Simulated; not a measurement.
Two runs on CuCl

The cell is COD entry 9013925, as deposited and not checked against the literature; nothing was relaxed.

First run: DFT, r2SCAN, all-electron LAPW, scalar-relativistic.

Command: `dft run input.yaml --threads 1 --pin off --max-ram 2048MiB --backend cpu --events-out ev --progress --plain --runs-dir out` The run took 21 s on 1 thread of Intel(R) Xeon(R) 6975P-C (Granite Rapids), with other jobs on the host, peak memory 0.54 GiB.

```yaml
crystal:
  lattice:
    - [0.0, 2.7101, 2.7101]
    - [2.7101, 0.0, 2.7101]
    - [2.7101, 2.7101, 0.0]
  atoms:
    - { symbol: Cu, position: [0.0, 0.0, 0.0] }
    - { symbol: Cl, position: [0.75, 0.75, 0.75] }
kpoints:
  mp_grid: { grid: [13, 13, 13] }
  band_path:
    path:
      - [0.0, 0.0, 0.0]
      - [-0.5, -0.5, 0.0]
      - [-0.375, -0.375, 0.25]
      - [-0.375, 0.0, 0.375]
      - [0.0, 0.0, 0.0]
      - [0.0, 0.0, 0.5]
      - [-0.5, -0.25, 0.25]
      - [-0.5, -0.5, 0.0]
    npoints: 5
scf:
  occupations: { method: fermi_dirac, width: 0.05 }
hamiltonian:
  xc: r2scan
  pseudopotentials: { kind: all_electron, lapw: { basis_error: 0.00025 } }
output:
  forces: true
  stress: true
  eigenvalues: true
```

Result: converged; pressure -1.90 GPa; gap on the k mesh 0.89 eV (the mesh can miss the band edges); 7 SCF iterations.

A second run of a changed input logged this at its end:

```
Error: invalid value for `scf.convergence.dr2_threshold`: must be finite and > 0; got 0 eV
```

Task: What was wrong with the input?

Result: A threshold that can't be met, by this change (others could give a like log):
```diff
@@ -22,4 +22,6 @@
 scf:
   occupations: { method: fermi_dirac, width: 0.05 }
+  convergence: { dr2_threshold: 0.0 }
+  max_iter: 60
 hamiltonian:
   xc: r2scan
```
